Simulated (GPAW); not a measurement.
GaAs:

```
As Ga
1.0
     3.99359    0.00000    0.00000
    -1.99680    3.45855    0.00000
     0.00000    0.00000    6.58611
As Ga
2 2
Direct
  0.66667 0.33333 0.87402
  0.33333 0.66667 0.37402
  0.66667 0.33333 0.49998
  0.33333 0.66667 0.99998
```

Measurements of this composition are mostly on another form, of space group No. 216.

Program: GPAW 26.7.0. Alike in all runs: cell as given; smearing fermi-dirac 0.05 eV. Hardware: 1 thread of Arm Neoverse V1 (shared host).

Problem. Order these runs on this cell by their wall time, lowest first.
A. task band structure; level PW91; potentials or basis PAW data sets generated in the run's folder for this functional, pw; spin SOC, no magnetisation; k mesh 6 × 6 × 3; cutoff (eV) 600; maxiter 150; band path GMKGALHA,LM,KH; band points 60; spin axis theta (degrees) 90; spin axis phi (degrees) 45
B. task band structure; level mBEEF; potentials or basis GPAW PAW data sets (gpaw-data 1.2.1), pw; spin SOC, no magnetisation; k mesh 6 × 6 × 3; cutoff (eV) 600; maxiter 150; band path GMKGALHA,LM,KH; band points 60; spin axis theta (degrees) 54.7; spin axis phi (degrees) 45
C. task single point; level LDA; potentials or basis the program's PAW data sets (release 1.2.1) made for this functional, pw; spin off; k mesh 6 × 6 × 4; cutoff (eV) 450; maxiter 80

Solution. C (15 s), A (70 s), B (230 s).

Caveats: spin-orbit coupling was added after a scalar SCF, so levels and gaps hold it while energy, forces, pressure and moments don't (some runs).

Runs at the PBE level aren't shown here.
